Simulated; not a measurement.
Runs of the program on LuSb. It takes space group Fm-3m (No. 225, cubic). The conventional cell has a = 6.079 Å, b = 6.079 Å, c = 6.079 Å, α = 90.00°, β = 90.00°, γ = 90.00°. Around Lu (site symmetry m-3m) lie 6 Sb at 3.04 Å. Sb (site symmetry m-3m) is surrounded by 6 Lu at 3.04 Å. The cell is a database's computed one.

```csv
task,level,potentials or basis,cell,k mesh,cutoff (eV),smearing,gap on the mesh (eV),pressure (GPa),relaxed volume (Å³/atom)
band structure,PBEsol,"all-electron LAPW, inner shells corrected to Dirac's equation",as given,8 × 8 × 8,221,fermi-dirac 0.05 eV,-,-2.5,-
relaxation of cell and atoms,PBEsol+D4,"all-electron LAPW, scalar-relativistic",relaxed,8 × 8 × 8,-,fermi-dirac 0.05 eV,-,0.0,(b)
relaxation of cell and atoms,PBEsol+D3(BJ),"all-electron LAPW, scalar-relativistic",relaxed,8 × 8 × 8,-,fermi-dirac 0.05 eV,-,0.0,25.88
relaxation of cell and atoms,BLYP+D3(BJ),"all-electron LAPW, scalar-relativistic",relaxed,8 × 8 × 8,-,fermi-dirac 0.05 eV,-,0.0,27.00
band structure,PBEsol,"all-electron LAPW, non-relativistic",as given,8 × 8 × 8,218,fermi-dirac 0.05 eV,-,0.4,-
single point,PBEsol,"all-electron LAPW, scalar-relativistic",as given,8 × 8 × 8,221,fermi-dirac 0.05 eV,none,-2.5,-
band structure,LDA,"all-electron LAPW, scalar-relativistic",as given,8 × 8 × 8,221,fermi-dirac 0.05 eV,-,(a),-
band structure,BLYP,"all-electron LAPW, scalar-relativistic",as given,8 × 8 × 8,221,fermi-dirac 0.05 eV,-,3.7,-
relaxation of cell and atoms,LDA,"all-electron LAPW, scalar-relativistic",relaxed,8 × 8 × 8,-,fermi-dirac 0.05 eV,-,0.0,26.09
relaxation of cell and atoms,BLYP+D4,"all-electron LAPW, scalar-relativistic",relaxed,8 × 8 × 8,-,fermi-dirac 0.05 eV,-,0.0,27.93
single point,PBEsol,"all-electron LAPW, scalar-relativistic",as given,8 × 8 × 8,221,gaussian 0.1 eV,none,-2.5,-
phonons,PBEsol,"all-electron LAPW, scalar-relativistic",as given,6 × 6 × 6,239,fermi-dirac 0.05 eV,none,-,-
```

Alike in all rows: no spin polarisation; basis error allowed 0.001 eV/atom.

Question: Estimate the missing entries.

Answer: (a) -4.6; (b) 26.49.

Caveats: relativity is left out, which matters for the heavier elements (some runs); the k mesh is thin for a metal, which can move the energy by tens of meV per atom (some runs); a metal's response needs a denser mesh (some runs).

A k mesh can miss the band edges, and the runs leave out spin-orbit coupling on Lu, Sb.

A gap of «none» marks a metal or a gap under the smearing width.

Not every run made on this cell is shown here.

Timing: 12 timed runs behind this needed 8.7 to 67 s of wall time each (median 20 s), on one thread of various AMD EPYC, Arm Neoverse and Intel Xeon processors. Of these: PBEsol single point (2 runs, 2 atoms), 8.7 to 12 s each; BLYP band structure (2 atoms), 14 s; PBEsol phonon run, 26 s; BLYP+D4 cell relaxation (2 atoms), 31 s; PBEsol+D4 cell relaxation (2 atoms), 42 s; LDA cell relaxation (2 atoms), 67 s. Launch command: `dft run input.yaml --threads 1 --pin off --max-ram 3072MiB --backend cpu --events-out ev --progress --plain --runs-dir out`. Each time covers all that its run computed. The hosts were shared with other jobs. The program was a development build.
